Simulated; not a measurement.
A plane-wave DFT run (scalar-relativistic PAW potentials unless the input names others): input and command.

```yaml
crystal:
  lattice:
    - [3.5633720178, 0.0, 0.0]
    - [-1.7816860089, 3.9839710305, 0.0]
    - [0.0, 0.0, 25.3583246792]
  atoms:
    - { symbol: Cu, position: [0.7029310034, 0.4054253234, 0.3007300936] }
    - { symbol: Cu, position: [0.4011187888, 0.8021025847, 0.3274499379] }
    - { symbol: Cu, position: [0.0988066881, 0.1976886868, 0.3569632524] }
    - { symbol: Cu, position: [0.8031152365, 0.6054311414, 0.3902419812] }
    - { symbol: Cu, position: [0.5021705344, 0.0042529505, 0.4218184478] }
    - { symbol: Cu, position: [0.2002098593, 0.4006777858, 0.4526984482] }
    - { symbol: Cu, position: [0.8997232567, 0.7995029131, 0.4840303409] }
    - { symbol: Cu, position: [0.6002767425, 0.2004970849, 0.5159696592] }
    - { symbol: Cu, position: [0.2997901399, 0.5993222124, 0.5473015518] }
    - { symbol: Cu, position: [-0.002170535, -0.004252952, 0.5781815523] }
    - { symbol: Cu, position: [0.6968847629, 0.3945688574, 0.6097580187] }
    - { symbol: Cu, position: [0.401193312, 0.8023113138, 0.6430367474] }
    - { symbol: Cu, position: [0.098881212, 0.1978974171, 0.6725500623] }
    - { symbol: Cu, position: [0.7970689984, 0.5945746806, 0.6992699062] }
basis:
  ecutwfc: 420
kpoints:
  mp_grid: { grid: [11, 8, 2] }
hamiltonian:
  xc: pbesol
scf:
  occupations: { method: gaussian, width: 0.1 }
  max_iter: 60
output:
  forces: true
  eigenvalues: true
efield:
  axis: 3
  dipole_correction: true
  ramp_width: 0.04
```

```bash
dft run input.yaml --threads 4 --pin off --max-ram 10240MiB --backend cpu --events-out ev --progress --plain --runs-dir out
```

Abridged log:
```
Pseudopotentials: kind: paw
Pseudopotential: Cu, paw, valence charge 19, recommended cutoff 420 eV (normal)
Functional definition: PBEsol
Crystal: 14 atoms, lattice volume = 359.996 Å³
Basis set: ecut = 420 eV, 6985 PW (Γ), exchange–correlation on 48×60×360 points (8 copies of the dense FFT grid, shifted against one another)
Bands: 160, of which v1, the nominal top of the filled ones, is band 133 counted from 1 (132 counted from 0)
Symmetry: 1 space group operations
k-points: 90 of 176 (time reversal used)
Initial density: superposition of atomic densities (neutral atoms: chi_scale 0, normalization atom), corrected by the library's trained network
Initial wavefunctions: pseudopotential atomic-orbital guess
Functional: x = pbesol(κ = 0.804, μ = 0.12345679), c = pbesol(β = 0.046)
SCF iter   1: F=—  HF=-92239.317285 eV  |F-HF|=—  |Δ(HF+E_count)|=         —  Δρ=1.38e-2  dr2=5.48e-1  ethr=1.77e-3  p= 0.000 e·Å  D=-3.01e-10 V/Å  ΔV_dip=0.00 eV  dr2_dipole=5.98e-9  V_vac-E_F(+/−)=4.22/4.22 eV  ⟨swp⟩=6.1  Hψ=56159  notcnv=0  defer=922
efield: sawtooth ramp at fractional position 0.9800 (placed from the atoms, in the widest stretch of the axis that holds none; the zero of the levels goes with the place), width 0.0400; the density the first Hamiltonian is built on has a dipole p =  0.000 e·Å; the dipole correction subtracts the counter field D = -3.01e-10 V/Å, which shifts the + side's vacuum level by +0.00 eV against the − side's; the planar-averaged density in the ramp window peaks in size at 1.7e-6 e/Å³
SCF iter   2: F=—  HF=-92240.067726 eV  |F-HF|=—  |Δ(HF+E_count)|=   7.50e-1  Δρ=3.99e-2  dr2=3.09e0  ethr=2.06e-4  p= 0.000 e·Å  D=-8.72e-7 V/Å  ΔV_dip=0.00 eV  dr2_dipole=4.12e-9  V_vac-E_F(+/−)=4.61/4.61 eV  ⟨swp⟩=3.0  Hψ=33603  notcnv=0  defer=1800  recentre
SCF iter   3: F=—  HF=-92239.245063 eV  |F-HF|=—  |Δ(HF+E_count)|=   8.23e-1  Δρ=2.80e-3  dr2=2.92e-2  ethr=2.06e-4  p= 0.000 e·Å  D=-2.24e-7 V/Å  ΔV_dip=0.00 eV  dr2_dipole=2.21e-9  V_vac-E_F(+/−)=4.37/4.37 eV  ⟨swp⟩=2.6  Hψ=28424  notcnv=0  defer=1796
SCF iter   4: F=—  HF=-92239.239823 eV  |F-HF|=—  |Δ(HF+E_count)|=   5.24e-3  Δρ=5.64e-4  dr2=8.83e-4  ethr=1.10e-5  p=0.000 e·Å  D=1.31e-7 V/Å  ΔV_dip= 0.00 eV  dr2_dipole=3.63e-11  V_vac-E_F(+/−)=4.41/4.41 eV  ⟨swp⟩=2.7  Hψ=21297  notcnv=0  defer=1794
SCF iter   5: F=—  HF=-92239.239839 eV  |F-HF|=—  |Δ(HF+E_count)|=   1.52e-5  Δρ=3.23e-4  dr2=2.05e-4  ethr=3.32e-7  p=0.000 e·Å  D=1.67e-7 V/Å  ΔV_dip= 0.00 eV  dr2_dipole=1.38e-10  V_vac-E_F(+/−)=4.41/4.41 eV  ⟨swp⟩=2.3  Hψ=22015  notcnv=0  defer=1794
SCF iter   6: F=—  HF=-92239.239879 eV  |F-HF|=—  |Δ(HF+E_count)|=   4.00e-5  Δρ=8.54e-5  dr2=1.90e-5  ethr=7.69e-8  p=0.000 e·Å  D=3.16e-8 V/Å  ΔV_dip= 0.00 eV  dr2_dipole=2.78e-11  V_vac-E_F(+/−)=4.41/4.41 eV  ⟨swp⟩=2.3  Hψ=19424  notcnv=0  defer=1794
SCF iter   7: F=—  HF=-92239.239891 eV  |F-HF|=—  |Δ(HF+E_count)|=   1.19e-5  Δρ=4.68e-5  dr2=5.42e-6  ethr=7.14e-9  p= 0.000 e·Å  D=-2.71e-8 V/Å  ΔV_dip=0.00 eV  dr2_dipole=1.34e-12  V_vac-E_F(+/−)=4.41/4.41 eV  ⟨swp⟩=3.0  Hψ=25900  notcnv=0  defer=1794
SCF iter   8: F=—  HF=-92239.239896 eV  |F-HF|=—  |Δ(HF+E_count)|=   5.10e-6  Δρ=1.08e-5  dr2=4.33e-7  ethr=2.04e-9  p= 0.000 e·Å  D=-1.50e-8 V/Å  ΔV_dip=0.00 eV  dr2_dipole=1.60e-13  V_vac-E_F(+/−)=4.41/4.41 eV  ⟨swp⟩=2.0  Hψ=19130  notcnv=0  defer=1794
SCF iter   9: F=-92239.239897 eV  HF=-92239.239897 eV  |F-HF|=1.66e-7  |Δ(HF+E_count)|=   1.02e-6  Δρ=5.89e-6  dr2=8.98e-8  ethr=3.76e-11  p= 0.000 e·Å  D=-5.59e-9 V/Å  ΔV_dip=0.00 eV  dr2_dipole=2.54e-13  V_vac-E_F(+/−)=4.41/4.41 eV  ⟨swp⟩=16.2  Hψ=84238  notcnv=0
SCF 1 converged in 9 iterations: F = -92239.239897 eV  dr2 = 8.98e-8
SCF converged after 9 iterations
Free energy (F): -92239.239897 eV
Harris-Foulkes:  -92239.239897 eV  (|F-HF|=1.66e-7)
Internal energy: -92239.214560 eV  (E = F + TS)
E sigma→0 (E₀):  -92239.227228 eV
Entropy (-TS):   -0.025337 eV (-1.810 meV/atom)
Fermi energy:    5.263632 eV
Dipole field:    D = -0.000001 V/Å  (p = -0.000001 e·Å, saw-weighted, corrected)
Work function:   Φ+ = 4.4084 eV   Φ− = 4.4084 eV
Levels:          The Fermi level and band energies are counted from a zero that moves with the ramp; work functions are not
--- Forces (eV/Å), atoms counted from 1 ---
  atom   1  Cu    -0.00134912     0.00601093     0.01261983
  atom   2  Cu     0.00187363    -0.00990451     0.00880132
  atom   3  Cu     0.00777321     0.00020280    -0.01265817
  atom   4  Cu    -0.00995847    -0.00233533     0.00460692
  atom   5  Cu    -0.00159793    -0.00459544     0.00275462
  atom   6  Cu     0.01070318    -0.00316571    -0.00900503
  atom   7  Cu     0.00247586    -0.00656715    -0.00775377
  atom   8  Cu    -0.00247587     0.00656716     0.00775390
  atom   9  Cu    -0.01070317     0.00316572     0.00900503
  atom  10  Cu     0.00159792     0.00459545    -0.00275454
  atom  11  Cu     0.00995841     0.00233533    -0.00460689
  atom  12  Cu    -0.00777320    -0.00020277     0.01265810
  atom  13  Cu    -0.00187363     0.00990455    -0.00880138
  atom  14  Cu     0.00134912    -0.00601099    -0.01261955
```

One setting here is unusual or wrong in general: a mesh that breaks the symmetry (kpoints.mp_grid.grid: [11, 9, 1] → [11, 8, 2]). For this cell it did little harm to the result: the run converged in 9 SCF iterations with an energy at zero smearing 0.46 meV/atom above the reference's, largest force 0.015 eV/Å, no gap on the mesh. A reference run on usual settings, whose relaxation ended at this geometry, converged, and the end of its own relaxation has largest force 0.002 eV/Å, no gap on the mesh.

Time: 76 s on 4 threads of Intel(R) Xeon(R) 6975P-C (Granite Rapids) (shared host), peak memory 3.6 GiB.